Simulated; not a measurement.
**Ir: the effect of functional**

Ir:

```
Ir
1.0
     0.00000    1.92829    1.92829
     1.92829    0.00000    1.92829
     1.92829    1.92829    0.00000
Ir
1
Direct
  0.00000 0.00000 0.00000
```

The cell isn't the ideal one: volume scaled by 1.02.

Alike in all runs:

```yaml
Program: an electronic-structure code
Task: single point
Potentials_or_basis: all-electron LAPW, scalar-relativistic
Cutoff: 280 eV (chosen from the basis error)
Basis_error_allowed: 0.001 eV/atom
k_mesh: 12 × 12 × 12
Occupations: fermi-dirac, width 0.05 eV
Spin: no spin polarisation
```

```csv
functional,pressure (GPa)
LDA,-13.6
PBEsol,-8.0
r2SCAN,?
```

Task: What does the run with functional r2SCAN give?

Result: Pressure -3.8 GPa.

Time and hardware: 3 timed runs behind this needed 14 to 17 s of wall time each, on one thread of Arm Neoverse N1. The hosts were shared, and the program was a development build.
